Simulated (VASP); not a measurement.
# MgTe (Fm-3m) in VASP: notebook

The runs below take MgTe through density of states, optical spectrum, Born charges and dielectric tensor, with PBEsol+D4, r2SCAN-EpsX+rVV10, rSCAN.

Everything below comes from runs of VASP 6.6.1. Logs are shortened: lines on timing, memory, paths and dates and some standing lists are left out, and cuts for length are marked.

## Step 1: The crystal as given

It takes space group Fm-3m (No. 225, cubic). Conventional cell: a = 5.945 Å, b = 5.945 Å, c = 5.945 Å, α = 90.00°, β = 90.00°, γ = 90.00°. Around Te (site symmetry m-3m) lie 6 Mg at 2.97 Å. Mg (site symmetry m-3m) is surrounded by 6 Te at 2.97 Å.

The cell comes from a database or a generator and needn't be the stable form of this composition.

## Step 2: Density of states, PBEsol+D4, spin-orbit coupling, no magnetisation

Contents of run.py:

```python
from ase.calculators.vasp import Vasp
from ase.dft.dos import DOS
from ase.io import read

atoms = read('MgTe.cif', primitive_cell=True, subtrans_included=False)
calc = Vasp(
    directory='calc',
    xc='pbesol',
    pp='PBE',
    setups='minimal',
    prec='Accurate',
    encut=500,
    ediff=1e-06,
    ismear=-1,
    sigma=0.05,
    lreal=False,
    lasph=True,
    nelm=80,
    algo='Normal',
    isif=2,
    lwave=False,
    lcharg=False,
    lorbit=10,
    lsorbit=True,
    gga_compat=False,
    ivdw=13,
    kpts=[6, 6, 6],
    gamma=True,
    nbands=20,
)
atoms.calc = calc

print('energy (eV):', atoms.get_potential_energy())
print('free energy (eV):', atoms.get_potential_energy(force_consistent=True))
print('forces (eV/A):')
print(atoms.get_forces())
print('stress (eV/A^3, Voigt):', atoms.get_stress())
print('Fermi level (eV):', calc.get_fermi_level())
dos = DOS(calc, width=0.1, window=(-10, 10), npts=301)
print('E - E_F (eV), DOS (1/eV)')
for e, g in zip(dos.get_energies(), dos.get_dos()):
    print(f'{e:8.3f} {g:10.4f}')
```

Contents of MgTe.cif:

```cif
data_MgTe
_cell_length_a 5.94479044
_cell_length_b 5.94479044
_cell_length_c 5.94479044
_cell_angle_alpha 90.00000000
_cell_angle_beta 90.00000000
_cell_angle_gamma 90.00000000
_space_group_name_H-M_alt 'Fm-3m'
_space_group_name_Hall '-F 4 2 3'
_space_group_IT_number 225
loop_
_space_group_symop_operation_xyz
'x,y,z'
'-x,-y,-z'
'-y,x,z'
'y,-x,-z'
'-x,-y,z'
'x,y,-z'
'y,-x,z'
'-y,x,-z'
'x,-y,-z'
'-x,y,z'
'-y,-x,-z'
'y,x,z'
'-x,y,-z'
'x,-y,z'
'y,x,-z'
'-y,-x,z'
'z,x,y'
'-z,-x,-y'
'z,-y,x'
'-z,y,-x'
'z,-x,-y'
'-z,x,y'
'z,y,-x'
'-z,-y,x'
'-z,x,-y'
'z,-x,y'
'-z,-y,-x'
'z,y,x'
'-z,-x,y'
'z,x,-y'
'-z,y,x'
'z,-y,-x'
'y,z,x'
'-y,-z,-x'
'x,z,-y'
'-x,-z,y'
'-y,z,-x'
'y,-z,x'
'-x,z,y'
'x,-z,-y'
'-y,-z,x'
'y,z,-x'
'-x,-z,-y'
'x,z,y'
'y,-z,-x'
'-y,z,x'
'x,-z,y'
'-x,z,-y'
'x,y+1/2,z+1/2'
'-x,-y+1/2,-z+1/2'
'-y,x+1/2,z+1/2'
[... 62 lines left out ...]
'-z+1/2,-x,-y+1/2'
'z+1/2,-y,x+1/2'
'-z+1/2,y,-x+1/2'
'z+1/2,-x,-y+1/2'
'-z+1/2,x,y+1/2'
'z+1/2,y,-x+1/2'
'-z+1/2,-y,x+1/2'
'-z+1/2,x,-y+1/2'
'z+1/2,-x,y+1/2'
'-z+1/2,-y,-x+1/2'
'z+1/2,y,x+1/2'
'-z+1/2,-x,y+1/2'
'z+1/2,x,-y+1/2'
'-z+1/2,y,x+1/2'
'z+1/2,-y,-x+1/2'
'y+1/2,z,x+1/2'
'-y+1/2,-z,-x+1/2'
'x+1/2,z,-y+1/2'
'-x+1/2,-z,y+1/2'
'-y+1/2,z,-x+1/2'
'y+1/2,-z,x+1/2'
'-x+1/2,z,y+1/2'
'x+1/2,-z,-y+1/2'
'-y+1/2,-z,x+1/2'
'y+1/2,z,-x+1/2'
'-x+1/2,-z,-y+1/2'
'x+1/2,z,y+1/2'
'y+1/2,-z,-x+1/2'
'-y+1/2,z,x+1/2'
'x+1/2,-z,y+1/2'
'-x+1/2,z,-y+1/2'
'x+1/2,y+1/2,z'
'-x+1/2,-y+1/2,-z'
'-y+1/2,x+1/2,z'
'y+1/2,-x+1/2,-z'
'-x+1/2,-y+1/2,z'
'x+1/2,y+1/2,-z'
'y+1/2,-x+1/2,z'
'-y+1/2,x+1/2,-z'
'x+1/2,-y+1/2,-z'
'-x+1/2,y+1/2,z'
'-y+1/2,-x+1/2,-z'
'y+1/2,x+1/2,z'
'-x+1/2,y+1/2,-z'
'x+1/2,-y+1/2,z'
'y+1/2,x+1/2,-z'
'-y+1/2,-x+1/2,z'
'z+1/2,x+1/2,y'
'-z+1/2,-x+1/2,-y'
'z+1/2,-y+1/2,x'
'-z+1/2,y+1/2,-x'
'z+1/2,-x+1/2,-y'
'-z+1/2,x+1/2,y'
'z+1/2,y+1/2,-x'
'-z+1/2,-y+1/2,x'
'-z+1/2,x+1/2,-y'
'z+1/2,-x+1/2,y'
'-z+1/2,-y+1/2,-x'
'z+1/2,y+1/2,x'
'-z+1/2,-x+1/2,y'
'z+1/2,x+1/2,-y'
'-z+1/2,y+1/2,x'
'z+1/2,-y+1/2,-x'
'y+1/2,z+1/2,x'
'-y+1/2,-z+1/2,-x'
'x+1/2,z+1/2,-y'
'-x+1/2,-z+1/2,y'
'-y+1/2,z+1/2,-x'
'y+1/2,-z+1/2,x'
'-x+1/2,z+1/2,y'
'x+1/2,-z+1/2,-y'
'-y+1/2,-z+1/2,x'
'y+1/2,z+1/2,-x'
'-x+1/2,-z+1/2,-y'
'x+1/2,z+1/2,y'
'y+1/2,-z+1/2,-x'
'-y+1/2,z+1/2,x'
'x+1/2,-z+1/2,y'
'-x+1/2,z+1/2,-y'
loop_
_atom_site_label
_atom_site_type_symbol
_atom_site_symmetry_multiplicity
_atom_site_Wyckoff_symbol
_atom_site_fract_x
_atom_site_fract_y
_atom_site_fract_z
_atom_site_occupancy
Te1 Te 4 b 0.5000000000 0.0000000000 0.0000000000 1
Mg1 Mg 4 a 0.0000000000 0.0000000000 0.0000000000 1
```

Potentials or basis: VASP PAW PBE potentials, release 64 (Te, Mg).

Started as:

```console
python run.py
```

What it wrote:

```text
energy (eV): -7.3662062200000005
free energy (eV): -7.36689758
forces (eV/A):
[[ 0.  0.  0.]
 [-0. -0. -0.]]
stress (eV/A^3, Voigt): [ 1.20856764e-02  1.20856764e-02  1.20856764e-02 -1.08333874e-07
 -1.08801987e-07 -1.08333874e-07]
Fermi level (eV): 4.82328324
E - E_F (eV), DOS (1/eV)
 -10.000     0.0005
  -9.933     0.0000
  -9.867     0.0000
  -9.800     0.0000
  -9.733     0.0000
  -9.667     0.0000
[... 293 lines left out ...]
   9.933     0.8831
  10.000     1.1475
```

Run time: 2.6 min. Hardware: 1 thread of Intel Xeon Platinum 8375C at 2.90GHz (Ice Lake), shared host; peak memory 0.32 GiB.

Results:

```
Free energy                                           : -7.3669 eV
Pressure                                              : -1.9 GPa
Valence electrons inside the program's atomic spheres : Te 3.48; Mg 0.28
Dispersion energy per atom                            : -0.194 eV
```

Caveat: the PAW data sets were made with another functional, which shifts forces and pressure a little.

## Step 3: Optical spectrum, r2SCAN-EpsX+rVV10 (volume scaled by 1.25)

Contents of POSCAR:

```
MgTe
1.0
    0.0000000000      3.2019156872      3.2019156872
    3.2019156872      0.0000000000      3.2019156872
    3.2019156872      3.2019156872      0.0000000000
Te Mg
1 1
Direct
    0.5000000000      0.5000000000      0.5000000000
    0.0000000000      0.0000000000      0.0000000000
```

Contents of INCAR.step1:

```
PREC = Accurate
ENCUT = 520
EDIFF = 1E-8
ISMEAR = 0
SIGMA = 0.05
LREAL = F
LASPH = T
NELM = 60
ALGO = Normal
ISIF = 2
LWAVE = F
LCHARG = F
GGA = PE
LEPSILON = T
```

Contents of KPOINTS.step1:

```
Automatic mesh
0
G
  8 8 8
  0 0 0
```

Contents of INCAR.step2:

```
PREC = Accurate
ENCUT = 520
EDIFF = 1E-5
ISMEAR = 0
SIGMA = 0.05
LREAL = F
LASPH = T
NELM = 60
ALGO = Normal
ISIF = 2
LWAVE = T
LCHARG = F
NBANDS = 39
GGA = PE
```

Contents of KPOINTS.step2:

```
Automatic mesh
0
Gamma
  4 4 4
```

Contents of INCAR.step3:

```
PREC = Accurate
ENCUT = 520
EDIFF = 1E-6
ISMEAR = 0
SIGMA = 0.05
LREAL = F
LASPH = T
NELM = 60
ALGO = Normal
ISIF = 2
LWAVE = F
LCHARG = F
METAGGA = R2SCAN
LHFCALC = T
AEXX = 0.0934
LMIXTAU = T
PRECFOCK = Fast
HFRCUT = -1
LUSE_VDW = T
IVDW_NL = 2
BPARAM = 11.95
CPARAM = 0.0093
LOPTICS = T
NBANDS = 39
NEDOS = 1000
CSHIFT = 0.1
ISTART = 1
```

Contents of KPOINTS.step3:

```
Automatic mesh
0
Gamma
  4 4 4
```

Potentials or basis: VASP PAW PBE potentials, release 64 (Te, Mg_pv).

Started as:

```console
cat potpaw_PBE.64/Te/POTCAR potpaw_PBE.64/Mg_pv/POTCAR > POTCAR
cp INCAR.step1 INCAR
cp KPOINTS.step1 KPOINTS
mpirun -np 1 vasp_std > vasp.out
cp INCAR.step2 INCAR
cp KPOINTS.step2 KPOINTS
mpirun -np 1 vasp_std > vasp.out
cp INCAR.step3 INCAR
cp KPOINTS.step3 KPOINTS
mpirun -np 1 vasp_std > vasp.out
```

OUTCAR:

```text
PREC = Accurate
   ENCUT = 520
   EDIFF = 1E-6
   ISMEAR = 0
   LREAL = F
   LASPH = T
   NELM = 60
   ISIF = 2
   METAGGA = R2SCAN
   LHFCALC = T
   AEXX = 0.0934
   PRECFOCK = Fast
   IVDW_NL = 2
   BPARAM = 11.95
   ISTART = 1

 ion  position               nearest neighbor table
   1  0.500  0.500  0.500-
   2  0.000  0.000  0.000-

  LATTYP: Found a face centered cubic cell.
 ALAT       =     6.4038313744

  Lattice vectors:

 A1 = (   0.0000000000,   3.2019156872,   3.2019156872)
 A2 = (   3.2019156872,   0.0000000000,   3.2019156872)
 A3 = (   3.2019156872,   3.2019156872,   0.0000000000)

Analysis of symmetry for initial positions (statically):
=====================================================================
 Subroutine PRICEL returns:
 Original cell was already a primitive cell.

 Routine SETGRP: Setting up the symmetry group for a
 face centered cubic supercell.

 Subroutine GETGRP returns: Found 48 space group operations
 (whereof 48 operations were pure point group operations)
 out of a pool of 48 trial point group operations.

The static configuration has the point symmetry O_h .

Analysis of symmetry for dynamics (positions and initial velocities):
=====================================================================
 Subroutine PRICEL returns:
 Original cell was already a primitive cell.

 Routine SETGRP: Setting up the symmetry group for a
 face centered cubic supercell.

 Subroutine GETGRP returns: Found 48 space group operations
 (whereof 48 operations were pure point group operations)
 out of a pool of 48 trial point group operations.

The dynamic configuration has the point symmetry O_h .

 Subroutine INISYM returns: Found 48 space group operations
 (whereof 48 operations are pure point group operations),
 and found     1 'primitive' translations

----------------------------------------------------------------------------------------

                                     Primitive cell

  volume of cell :      65.6538

  direct lattice vectors                    reciprocal lattice vectors
     0.000000000  3.201915687  3.201915687    -0.156156517  0.156156517  0.156156517
     3.201915687  0.000000000  3.201915687     0.156156517 -0.156156517  0.156156517
     3.201915687  3.201915687  0.000000000     0.156156517  0.156156517 -0.156156517
[... 123 lines left out ...]
  free energy    TOTEN  =       -28.96326751 eV

  energy without entropy =      -28.96326751  energy(sigma->0) =      -28.96326751

 E-fermi :   2.3251     XC(G=0):  -8.0275

 val. band max:        2.0745331515   @ k =   0.0000   0.0000   0.0000
 cond. band min:       3.2719631629   @ k =   0.5000   0.5000   0.0000
 fundamental gap:      1.1974300113
 Fermi energy:         2.3250834675

 k-point     1 :       0.0000    0.0000    0.0000
  band No.  band energies     occupation
      1     -43.8597      2.00000
      2     -43.8594      2.00000
      3     -43.8594      2.00000
      4      -8.9785      2.00000
      5       2.0745      2.00000
      6       2.0745      2.00000
[... 152 lines left out ...]
      5      -0.4162      2.00000
      6      -0.4162      2.00000
[... 11 lines left out ...]
     18      17.6081      0.00000
     19      17.6082      0.00000
 [bands above 19 left out]

------------------------ aborting loop because EDIFF is reached ----------------------------------------

  FORCE on cell =-STRESS in cart. coord.  units (eV):
  Direction    XX          YY          ZZ          XY          YZ          ZX
  --------------------------------------------------------------------------------------
  -------------------------------------------------------------------------------------
  Total       -3.0433658     -3.0433658     -3.0433658      0.0000000     -0.0000000     -0.0000000
  in kB      -74.2685720    -74.2685720    -74.2685720      0.0000000     -0.0000000     -0.0000000
  external PRESSURE =     -74.2685720 kB  Pullay stress =       0.0000000 kB

 VOLUME and BASIS-vectors are now :
 -----------------------------------------------------------------------------
  energy-cutoff  :      520.00
  volume of cell :       65.65
      direct lattice vectors                 reciprocal lattice vectors
     0.000000000  3.201915687  3.201915687    -0.156156517  0.156156517  0.156156517
     3.201915687  0.000000000  3.201915687     0.156156517 -0.156156517  0.156156517
     3.201915687  3.201915687  0.000000000     0.156156517  0.156156517 -0.156156517

 POSITION                                       TOTAL-FORCE (eV/Angst)
 -----------------------------------------------------------------------------------
      3.20192      3.20192      3.20192         0.000000     -0.000000     -0.000000
      0.00000      0.00000      0.00000         0.000000      0.000000      0.000000
 -----------------------------------------------------------------------------------
    total drift:                                0.000000      0.000000      0.000000

  FREE ENERGIE OF THE ION-ELECTRON SYSTEM (eV)
  ---------------------------------------------------
  free  energy   TOTEN  =       -28.9632675145 eV

  energy  without entropy=      -28.9632675145  energy(sigma->0) =      -28.96326751

 electrical conductivity sigma (Mega S m-1) (frequency dependency in vasprun.xml)
  --------------------------------------------------------------------------------------
       0.000      -0.000      -0.000
      -0.000       0.000      -0.000
       0.000       0.000       0.000

  frequency dependent IMAGINARY DIELECTRIC FUNCTION (independent particle, no local field effects) density-density
     E(ev)      X         Y         Z        XY        YZ        ZX
  --------------------------------------------------------------------------------------------------------------
     0.00000     0.00000     0.00000     0.00000     0.00000     0.00000     0.00000
     0.96400     0.17784     0.17784     0.17784     0.00000     0.00000     0.00000
     1.92799     3.34543     3.34543     3.34543     0.00000     0.00000     0.00000
     2.89199     2.17517     2.17517     2.17517     0.00000     0.00000     0.00000
     3.85598    40.92753    40.92753    40.92753     0.00000     0.00000    -0.00000
     4.81998     3.90459     3.90459     3.90459    -0.00000    -0.00000     0.00000
[... 92 lines left out ...]
    94.47161     0.00008     0.00008     0.00008    -0.00000    -0.00000     0.00000
    95.43561     0.00008     0.00008     0.00008    -0.00000    -0.00000     0.00000

  frequency dependent      REAL DIELECTRIC FUNCTION (independent particle, no local field effects) density-density
     E(ev)        X           Y           Z          XY          YZ          ZX
  --------------------------------------------------------------------------------------------------------------
     0.00000     9.49610     9.49610     9.49610     0.00000     0.00000     0.00000
     0.96400    10.23151    10.23151    10.23151     0.00000     0.00000     0.00000
     1.92799    16.09999    16.09999    16.09999     0.00000     0.00000     0.00000
     2.89199     7.94139     7.94139     7.94139     0.00000     0.00000     0.00000
     3.85598    17.72466    17.72466    17.72466     0.00000     0.00000     0.00000
     4.81998    -8.15655    -8.15655    -8.15655     0.00000     0.00000    -0.00000
[... 92 lines left out ...]
    94.47161     0.96986     0.96986     0.96986    -0.00000    -0.00000    -0.00000
    95.43561     0.97061     0.97061     0.97061    -0.00000    -0.00000    -0.00000

  frequency dependent IMAGINARY DIELECTRIC FUNCTION (independent particle, no local field effects) current-current
     E(ev)      X         Y         Z        XY        YZ        ZX
  --------------------------------------------------------------------------------------------------------------
     0.00000    17.64421    17.64421    17.64421     0.00000     0.00000    -0.00000
     0.96400     2.09228     2.09228     2.09228     0.00000     0.00000    -0.00000
     1.92799     4.95504     4.95504     4.95504     0.00000     0.00000    -0.00000
     2.89199     2.64457     2.64457     2.64457     0.00000     0.00000    -0.00000
     3.85598    41.73141    41.73141    41.73141     0.00000     0.00000     0.00000
     4.81998     3.50808     3.50808     3.50808     0.00000     0.00000    -0.00000
[... 92 lines left out ...]
    94.47161     0.00002     0.00002     0.00002     0.00000    -0.00000    -0.00000
    95.43561     0.00001     0.00001     0.00001     0.00000    -0.00000    -0.00000

  frequency dependent      REAL DIELECTRIC FUNCTION (independent particle, no local field effects) current-current
     E(ev)        X           Y           Z          XY          YZ          ZX
  --------------------------------------------------------------------------------------------------------------
     0.00000     9.47019     9.47019     9.47019     0.00000     0.00000    -0.00000
     0.96400    10.19026    10.19026    10.19026     0.00000     0.00000    -0.00000
     1.92799    15.75387    15.75387    15.75387     0.00000     0.00000    -0.00000
     2.89199     7.81599     7.81599     7.81599     0.00000     0.00000    -0.00000
     3.85598    15.46414    15.46414    15.46414    -0.00000    -0.00000     0.00000
     4.81998    -8.28146    -8.28146    -8.28146    -0.00000    -0.00000     0.00000
[... 92 lines left out ...]
    94.47161     0.96987     0.96987     0.96987    -0.00000     0.00000     0.00000
    95.43561     0.97062     0.97062     0.97062    -0.00000     0.00000     0.00000
```

Wall time 23 min (1 thread of Intel Xeon Platinum 8375C at 2.90GHz (Ice Lake), shared host); peak memory 0.41 GiB.

What came out:

```yaml
Free_energy: -28.9633 eV
Pressure: -7.4 GPa
Band_gap_on_the_k_mesh: 1.20 eV, indirect (least direct gap 2.11 eV)
```

Dielectric function (mean over the directions given):
```tsv
energy (eV)	real part	imaginary part
0.29	9.55	0.04
1.25	10.89	0.30
2.31	9.46	4.19
3.37	16.77	2.75
4.34	-2.81	15.46
5.40	2.69	2.97
6.46	-9.71	7.25
7.52	-2.11	1.93
8.48	0.49	1.42
9.54	-3.57	1.25
10.60	-1.53	1.26
11.66	-0.83	0.35
12.63	-0.56	0.44
13.69	-0.07	0.35
14.75	0.11	0.18
15.81	0.12	0.12
16.77	0.01	0.56
17.83	0.11	0.18
18.89	0.39	0.16
19.95	0.39	0.09
```

Caveat: the k mesh is coarse (spacing up to 0.42 Å⁻¹), so the values aren't converged, least of all with exact exchange; spectra need much finer meshes, so this one isn't converged; independent-particle spectra lack excitons; the PAW data sets were made with another functional, which shifts forces and pressure a little; spin-orbit coupling is left out, which moves the levels of the heavy elements.

(Continued in part 2 of 2.)
